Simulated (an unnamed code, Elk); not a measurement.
Do two all-electron codes agree on NiHg?

```
CELL_PARAMETERS angstrom
3.10170 0.00000 0.00000
0.00000 3.10170 0.00000
0.00000 0.00000 3.25815
ATOMIC_POSITIONS crystal
Ni 0.50000 0.50000 0.50000
Hg 0.00000 0.00000 0.00000
```

Atom numbers follow the list: Ni1, Hg2.

The conventional cell has a = 3.102 Å, b = 3.102 Å, c = 3.258 Å, α = 90.00°, β = 90.00°, γ = 90.00°. Ni (atom 1) is surrounded by 8 Hg at 2.73 Å and 4 Ni at 3.10 Å. Hg (atom 2) has 8 Ni at 2.73 Å and 4 Hg at 3.10 Å as nearest neighbours.

The cell is the one relaxed in the Materials Project (mp-1057320), not relaxed further here; entries there can be hypothetical.

Spin polarisation is left out, and whether a magnetic state lies lower isn't shown here.

Spin–orbit coupling is left out, though it moves levels of the heavy atoms by tenths of an eV or more.

Levels of theory: DFT, PBE, all-electron LAPW, scalar-relativistic (unnamed code); DFT, PBE, all-electron APW+lo, Dirac cores, scalar-relativistic bands (Elk 11.2.3 with local patches).

For LAPW: a Γ-centred 11×11×10 k mesh, Fermi–Dirac smearing of 0.05 eV, basis error target 0.25 meV/atom, no spin polarisation. Elk uses a Γ-centred 11×11×10 k mesh, Fermi–Dirac smearing of 0.0272 eV, R·Kmax = 8 on the mean sphere radius, lmax = 10.

Levels are in eV from the Fermi level of each run, named by the unnamed code's filling and matched by band index.

Question: Give the gap or its absence and band levels at some symmetry points as each program finds them.

Answer: Gap: none: bands cross the Fermi level, a metal.
| quantity | unnamed code | Elk | difference |
| --- | --- | --- | --- |
| third level below zero at Z (0.000, 0.000, 0.500) | -1.291 | -1.282 | +0.009 |
| highest filled level at Z (0.000, 0.000, 0.500) | -0.442 | -0.434 | +0.008 |
| third level below zero at M (0.500, 0.500, 0.000) | -0.660 | -0.641 | +0.019 |
| highest filled level at M (0.500, 0.500, 0.000) | -0.475 | -0.457 | +0.018 |
| lowest empty level at M (0.500, 0.500, 0.000) | 2.132 | 2.139 | +0.007 |
| third level below zero at Γ (0.000, 0.000, 0.000) | -0.648 | -0.634 | +0.014 |
| highest filled level at Γ (0.000, 0.000, 0.000) | -0.636 | -0.618 | +0.018 |
| lowest empty level at Γ (0.000, 0.000, 0.000) | 5.039 | 5.066 | +0.027 |
| third empty level at Γ (0.000, 0.000, 0.000) | 6.533 | 6.584 | +0.051 |

Question: How closely do the listed levels (all under 8 eV) agree, and where least?

Answer: On average within 19 meV; the largest difference is 51 meV, for the third empty level at Γ (0.000, 0.000, 0.000). Mesh, smearing or basis can differ between the runs, so the differences give a measure of numerical error and don't rank the programs.

Wall-clock times with 2 atoms in the input: unnamed code, 65 s on one thread of Arm Neoverse V1. Time covers all that its run computed. Some hosts were shared, so the times are rough. The unnamed code was a development build.
